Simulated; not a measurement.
# CsCdCl3: hydrostatic pressure series

Level of theory: DFT r2SCAN, scalar-relativistic, plane waves, PAW. (500 eV cutoff, 6×6×6 k-mesh, Gaussian smearing of 0.02 eV, no spin polarisation)

Reference structure (relaxed):

```
CELL_PARAMETERS angstrom
5.25730 0.00000 0.00000
0.00000 5.25730 0.00000
0.00000 0.00000 5.25730
ATOMIC_POSITIONS crystal
Cs 0.00000 0.00000 0.00000
Cd 0.50000 0.50000 0.50000
Cl 0.00000 0.50000 0.50000
Cl 0.50000 0.00000 0.50000
Cl 0.50000 0.50000 0.00000
```

Cell and atoms are relaxed at each pressure within the symmetry of the start, at zero temperature, so transitions that lower the symmetry aren't seen. The k-mesh given is that at zero pressure and may differ at others. Gaps are generalised Kohn–Sham gaps over the whole zone.

Spin-orbit coupling is left out, which matters for the bands and energies of heavy elements.

Problem. Give the structure at 20 GPa.

Solution.
```
CELL_PARAMETERS angstrom
4.78555 0.00000 0.00000
0.00000 4.78555 0.00000
0.00000 0.00000 4.78555
ATOMIC_POSITIONS crystal
Cs 0.00000 0.00000 0.00000
Cd 0.50000 0.50000 0.50000
Cl 0.00000 0.50000 0.50000
Cl 0.50000 0.00000 0.50000
Cl 0.50000 0.50000 0.00000
```
Symmetry: Pm-3m, No. 221, cubic system. Conventional cell: a = 4.786 Å, b = 4.786 Å, c = 4.786 Å, α = 90.00°, β = 90.00°, γ = 90.00°. Cs (site symmetry m-3m) is surrounded by 12 Cl at 3.38 Å. Around Cd (site symmetry m-3m) lie 6 Cl at 2.39 Å. Cl (site symmetry 4/mmm) is surrounded by 2 Cd at 2.39 Å.

Symmetry holds off the tilts and polar distortions that many cubic perovskites undergo.

Cost: 13 of the runs behind this (inputs of 5 atoms) took 21 to 52 s of wall time each (median 33 s), on one thread of Arm Neoverse V1. For example: r2SCAN cell relaxation, 33 s. Launch command: `dft run input.yaml --threads 1 --pin off --max-ram 2560MiB --backend cpu --events-out ev --progress --plain --runs-dir out`. The hosts were shared, and the program was a development build.
